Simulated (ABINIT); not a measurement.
# LaSb (Fm-3m) in ABINIT: single point with PBEsol

Aim: the single point of LaSb with PBEsol.

Everything below comes from runs of ABINIT 10.8.3 (patched build). Logs are shortened: lines on timing, memory, paths and dates and some standing lists are left out, and cuts for length are marked. The log counts tension as positive stress, the text compression.

### Step 1. The structure

Symmetry: Fm-3m, No. 225, cubic system. The conventional cell has a = 6.490 Å, b = 6.490 Å, c = 6.490 Å, α = 90.00°, β = 90.00°, γ = 90.00°. Around La (site symmetry m-3m) lie 6 Sb at 3.25 Å. Sb (site symmetry m-3m) has 6 La at 3.25 Å as nearest neighbours.

### Step 2. Single point, PBEsol

Input file run.abi:

```
# Pseudopotentials
pp_dirpath "./"
pseudos "La.upf, Sb.upf"

# Structure
acell 4.5891230099 4.5891230099 4.5891230099 Angstrom
rprim
     0.0000000000     0.7071067812     0.7071067812
     0.7071067812     0.0000000000     0.7071067812
     0.7071067812     0.7071067812     0.0000000000
ntypat 2
znucl 57 51
natom 2
typat 1 2
xcart
     0.0000000000     0.0000000000     0.0000000000
     3.2450000000     3.2450000000     3.2450000000 Angstrom

# Plane-wave basis
ecut 1360.569312 eV

# k points
kptopt 1
ngkpt 5 5 5
nshiftk 1
shiftk 0.0 0.0 0.0

# Exchange and correlation
ixc -116133

# Bands and occupations
nband 20
occopt 3
tsmear 0.05 eV

# SCF cycle
nstep 100
tolvrs 1.0e-10

# Output
iomode 3
prtwf 0
prteig 0
prtebands 0
prtden 1
prtvha 1
prtvclmb 1
prtpot 1
prtelf 1
```

Potentials or basis: PseudoDojo NC SR PBEsol v0.4.1 standard.

The run is started by

```bash
$ abinit run.abi > log 2>&1
```

run.abo:

```text
.Version 10.8.3 of ABINIT
 Symmetries : space group Fm -3 m (#225); Bravais cF (face-center cubic)
================================================================================
 Values of the parameters that define the memory need of the present run
     intxc =       0    ionmov =       0      iscf =       7    lmnmax =       8
     lnmax =       8     mgfft =      60  mpssoang =       4    mqgrid =    3001
     natom =       2  nloc_mem =       1    nspden =       1   nspinor =       1
    nsppol =       1      nsym =      48    n1xccc =    2501    ntypat =       2
    occopt =       3   xclevel =       2
       mpw =        7813          nfft =      216000          nkpt =          10
================================================================================
================================================================================

--------------------------------------------------------------------------------
------------- Echo of variables that govern the present computation ------------
--------------------------------------------------------------------------------
 -outvars: echo values of preprocessed input variables --------
            acell      8.6721856468E+00  8.6721856468E+00  8.6721856468E+00 Bohr
              amu      1.38905500E+02  1.21753000E+02
             ecut      5.00000000E+01 Hartree
              ixc     -116133
         kptrlatt        5    0    0      0    5    0      0    0    5
          kptrlen      4.33609282E+01
            natom           2
            nband          20
            ngfft          60      60      60
             nkpt          10
            nstep         100
             nsym          48
           ntypat           2
           occopt           3
        prtebands           0
           prteig           0
           prtelf           1
           prtpot           1
         prtvclmb           1
           prtvha           1
            prtwf           0
            rprim      0.0000000000E+00  7.0710678120E-01  7.0710678120E-01
                       7.0710678120E-01  0.0000000000E+00  7.0710678120E-01
                       7.0710678120E-01  7.0710678120E-01  0.0000000000E+00
          spgroup         225
           tolvrs      1.00000000E-10
           tsmear      1.83746611E-03 Hartree
            typat      1  2
           xangst      0.0000000000E+00  0.0000000000E+00  0.0000000000E+00
                       3.2450000001E+00  3.2450000001E+00  3.2450000001E+00
            xcart      0.0000000000E+00  0.0000000000E+00  0.0000000000E+00
                       6.1321612787E+00  6.1321612787E+00  6.1321612787E+00
             xred      0.0000000000E+00  0.0000000000E+00  0.0000000000E+00
                       5.0000000000E-01  5.0000000000E-01  5.0000000000E-01
            znucl       57.00000   51.00000

================================================================================

 chkinp: Checking input parameters for consistency.

================================================================================
== DATASET  1 ==================================================================

--- !DatasetInfo
iteration_state: {dtset: 1, }
dimensions: {natom: 2, nkpt: 10, mband: 20, nsppol: 1, nspinor: 1, nspden: 1, mpw: 7813, }
cutoff_energies: {ecut:  50.0, pawecutdg:  -1.0, }
electrons: {nelect:   2.60000000E+01, charge:   0.00000000E+00, occopt:   3.00000000E+00, tsmear:   1.83746611E-03, }
meta: {optdriver: 0, ionmov: 0, optcell: 0, iscf: 7, paral_kgb: 0, }
...

 Real(R)+Recip(G) space primitive vectors, cartesian coordinates (Bohr,Bohr^-1):
 R(1)=  0.0000000  6.1321613  6.1321613  G(1)= -0.0815373  0.0815373  0.0815373
 R(2)=  6.1321613  0.0000000  6.1321613  G(2)=  0.0815373 -0.0815373  0.0815373
 R(3)=  6.1321613  6.1321613  0.0000000  G(3)=  0.0815373  0.0815373 -0.0815373
 Unit cell volume ucvol=  4.6118025E+02 bohr^3
 Angles (23,13,12)=  6.00000000E+01  6.00000000E+01  6.00000000E+01 degrees

 getcut: wavevector=  0.0000  0.0000  0.0000  ngfft=  60  60  60
         ecut(hartree)=     50.000   => boxcut(ratio)=   2.17356

--- Pseudopotential description ------------------------------------------------
- pspini: atom type   1  psp file is ./La.upf
12 -116133 3 -1 1812                          pspcod,pspxc,lmax,lloc,mmax
     nproj     2     2     2     2

- pspini: atom type   2  psp file is ./Sb.upf
12 -116133 2 -1 1434                          pspcod,pspxc,lmax,lloc,mmax
     nproj     2     2     2     0

   1.44148498E+03                                ecore*ucvol(ha*bohr**3)
--------------------------------------------------------------------------------

================================================================================

--- !BeginCycle
iteration_state: {dtset: 1, }
solver: {iscf: 7, nstep: 100, nline: 4, wfoptalg: 0, }
tolerances: {tolvrs: 1.00E-10, }
...

     iter   Etot(hartree)      deltaE(h)  residm     vres2
 ETOT  1  -125.60956018690    -1.256E+02 4.717E-01 5.516E+01
 ETOT  2  -125.98300227099    -3.734E-01 7.804E-02 9.910E+00
 ETOT  3  -125.98568743745    -2.685E-03 1.029E-01 6.251E-01
 ETOT  4  -125.98663196453    -9.445E-04 4.245E-02 5.979E-01
 ETOT  5  -125.98700613421    -3.742E-04 1.926E-02 1.367E+00
 ETOT  6  -125.98693325765     7.288E-05 1.765E-02 5.956E+00
 ETOT  7  -125.98653006493     4.032E-04 1.116E-02 1.516E+01
 ETOT  8  -125.98705909109    -5.290E-04 1.564E-02 5.678E+00
 ETOT  9  -125.98734372157    -2.846E-04 1.069E-02 1.521E-01
 ETOT 10  -125.98736002664    -1.631E-05 9.081E-03 7.250E-03
[... 24 lines left out ...]
 ETOT 35  -125.98737118589    -4.226E-11 8.722E-04 1.390E-06
 ETOT 36  -125.98737118596    -6.399E-11 7.269E-04 5.268E-07
 ETOT 37  -125.98737118600    -3.909E-11 7.114E-04 3.165E-07
 ETOT 38  -125.98737118601    -1.528E-11 5.829E-04 6.861E-09
 ETOT 39  -125.98737118601     4.690E-12 5.560E-04 2.035E-09
 ETOT 40  -125.98737118603    -2.670E-11 4.488E-04 6.082E-10
 ETOT 41  -125.98737118602     1.322E-11 4.199E-04 2.213E-10
 ETOT 42  -125.98737118603    -5.954E-12 3.348E-04 2.523E-10
 ETOT 43  -125.98737118603    -5.983E-12 3.089E-04 2.011E-10
 ETOT 44  -125.98737118603     5.542E-13 2.554E-04 2.903E-11

 At SCF step   44       vres2   =  2.90E-11 < tolvrs=  1.00E-10 =>converged.

 Compute ELF
--------------------------------------------------------------------------------

 Compute kinetic energy density

 Compute gradient of the electron density
 Electron Localization Function (ELF) [min:0;max:1]
)     Maximum=    8.7384E-01  at reduced coord.    0.9167    0.9333    0.9333
)     Minimum=    8.9343E-07  at reduced coord.    0.5000    0.5000    0.5000
   Integrated=    1.5997E+02

--------------------------------------------------------------------------------
 End of ELF section

 Cartesian components of stress tensor (hartree/bohr^3)
  sigma(1 1)=  3.26663650E-05  sigma(3 2)=  0.00000000E+00
  sigma(2 2)=  3.26663650E-05  sigma(3 1)=  0.00000000E+00
  sigma(3 3)=  3.26663650E-05  sigma(2 1)=  0.00000000E+00

--- !ResultsGS
iteration_state: {dtset: 1, }
comment   : Summary of ground state results
lattice_vectors:
- [  0.0000000,   6.1321613,   6.1321613, ]
- [  6.1321613,   0.0000000,   6.1321613, ]
- [  6.1321613,   6.1321613,   0.0000000, ]
lattice_lengths: [   8.67219,    8.67219,    8.67219, ]
lattice_angles: [ 60.000,  60.000,  60.000, ] # degrees, (23, 13, 12)
lattice_volume:   4.6118025E+02
convergence: {deltae:  5.542E-13, res2:  2.903E-11, residm:  2.554E-04, diffor: null, }
etotal    :  -1.25987371E+02
entropy   :   0.00000000E+00
fermie    :   2.35038014E-01
cartesian_stress_tensor: # hartree/bohr^3
- [  3.26663650E-05,   0.00000000E+00,   0.00000000E+00, ]
- [  0.00000000E+00,   3.26663650E-05,   0.00000000E+00, ]
- [  0.00000000E+00,   0.00000000E+00,   3.26663650E-05, ]
pressure_GPa:  -9.6108E-01
xred      :
- [  0.0000E+00,   0.0000E+00,   0.0000E+00, La]
- [  5.0000E-01,   5.0000E-01,   5.0000E-01, Sb]
cartesian_forces: # hartree/bohr
- [ -0.00000000E+00,  -0.00000000E+00,  -0.00000000E+00, ]
- [ -0.00000000E+00,  -0.00000000E+00,  -0.00000000E+00, ]
force_length_stats: {min:   0.00000000E+00, max:   0.00000000E+00, mean:   0.00000000E+00, }
...

 Integrated electronic density in atomic spheres:
 ------------------------------------------------
 Atom  Sphere_radius  Integrated_density
    1        2.00000          6.03781365
    2        2.00000         11.26195102
================================================================================

 ----iterations are completed or convergence reached----

 Mean square residual over all n,k,spin=   59.131E-07; max=  25.535E-05
 reduced coordinates (array xred) for    2 atoms
       0.000000000000      0.000000000000      0.000000000000
       0.500000000000      0.500000000000      0.500000000000
 rms dE/dt=  0.0000E+00; max dE/dt=  0.0000E+00; dE/dt below (all hartree)
    1       0.000000000000      0.000000000000      0.000000000000
    2       0.000000000000      0.000000000000      0.000000000000

 cartesian coordinates (angstrom) at end:
    1      0.00000000000000     0.00000000000000     0.00000000000000
    2      3.24500000006124     3.24500000006124     3.24500000006124

 cartesian forces (hartree/bohr) at end:
    1     -0.00000000000000    -0.00000000000000    -0.00000000000000
    2     -0.00000000000000    -0.00000000000000    -0.00000000000000
 frms,max,avg= 0.0000000E+00 0.0000000E+00   0.000E+00  0.000E+00  0.000E+00 h/b

 cartesian forces (eV/Angstrom) at end:
    1     -0.00000000000000    -0.00000000000000    -0.00000000000000
    2     -0.00000000000000    -0.00000000000000    -0.00000000000000
 frms,max,avg= 0.0000000E+00 0.0000000E+00   0.000E+00  0.000E+00  0.000E+00 e/A
 length scales=  8.672185646813  8.672185646813  8.672185646813 bohr
              =  4.589123009900  4.589123009900  4.589123009900 angstroms
 Fermi (or HOMO) energy (hartree) =   0.23504   Average Vxc (hartree)=  -0.36685
 Eigenvalues (hartree) for nkpt=  10  k points:
 kpt#   1, nband= 20, wtk=  0.00800, kpt=  0.0000  0.0000  0.0000 (reduced coord)
  -0.95416   -0.77709   -0.77709   -0.77602   -0.77602   -0.77602   -0.35152   -0.35152
  -0.35152   -0.08971    0.24771    0.24771    0.24771    0.28642    0.28642    0.28642
   0.31149    0.31286    0.31287    0.32721
      occupation numbers for kpt#   1
   2.00000    2.00000    2.00000    2.00000    2.00000    2.00000    2.00000    2.00000
   2.00000    2.00000    0.00202    0.00202    0.00202    0.00000    0.00000    0.00000
   0.00000    0.00000    0.00000    0.00000
 prteigrs : prtvol=0 or 1, do not print more k-points.

--- !EnergyTerms
iteration_state     : {dtset: 1, }
comment             : Components of total free energy in Hartree
kinetic             :  6.15784013487228E+01
hartree             :  2.81810324194452E+01
xc                  : -3.08515694539115E+01
Ewald energy        : -7.93347582200196E+01
psp_core            :  3.12564333704667E+00
local_psp           : -9.33387257309715E+01
non_local_psp       : -1.53471425416580E+01
internal            : -1.25987118841346E+02
'-kT*entropy'       : -2.52344686341959E-04
total_energy        : -1.25987371186032E+02
total_energy_eV     : -3.42829101945890E+03
band_energy         : -1.08128200059938E+01
...

 Cartesian components of stress tensor (hartree/bohr^3)
  sigma(1 1)=  3.26663650E-05  sigma(3 2)=  0.00000000E+00
  sigma(2 2)=  3.26663650E-05  sigma(3 1)=  0.00000000E+00
  sigma(3 3)=  3.26663650E-05  sigma(2 1)=  0.00000000E+00

-Cartesian components of stress tensor (GPa)         [Pressure= -9.6108E-01 GPa]
- sigma(1 1)=  9.61077640E-01  sigma(3 2)=  0.00000000E+00
- sigma(2 2)=  9.61077640E-01  sigma(3 1)=  0.00000000E+00
- sigma(3 3)=  9.61077640E-01  sigma(2 1)=  0.00000000E+00

== END DATASET(S) ==============================================================
================================================================================

 -outvars: echo values of variables after computation  --------
            acell      8.6721856468E+00  8.6721856468E+00  8.6721856468E+00 Bohr
           etotal     -1.2598737119E+02
            fcart     -0.0000000000E+00 -0.0000000000E+00 -0.0000000000E+00
                      -0.0000000000E+00 -0.0000000000E+00 -0.0000000000E+00
            rprim      0.0000000000E+00  7.0710678120E-01  7.0710678120E-01
                       7.0710678120E-01  0.0000000000E+00  7.0710678120E-01
                       7.0710678120E-01  7.0710678120E-01  0.0000000000E+00
           strten      3.2666365004E-05  3.2666365004E-05  3.2666365004E-05
                       0.0000000000E+00  0.0000000000E+00  0.0000000000E+00
           xangst      0.0000000000E+00  0.0000000000E+00  0.0000000000E+00
                       3.2450000001E+00  3.2450000001E+00  3.2450000001E+00
             xred      0.0000000000E+00  0.0000000000E+00  0.0000000000E+00
                       5.0000000000E-01  5.0000000000E-01  5.0000000000E-01
 Calculation completed.
```

Wall time 3.6 min (1 thread of Arm Neoverse V2, shared host); peak memory 0.14 GiB.

Results:

| Item | Value |
| --- | --- |
| Free energy | -3428.2910 eV |
| Pressure | -1.0 GPa |
| Band gap on the k mesh | none (metal or under the smearing width) |
| Valence electrons inside the program's atomic spheres | La 6.04; Sb 11.26 |
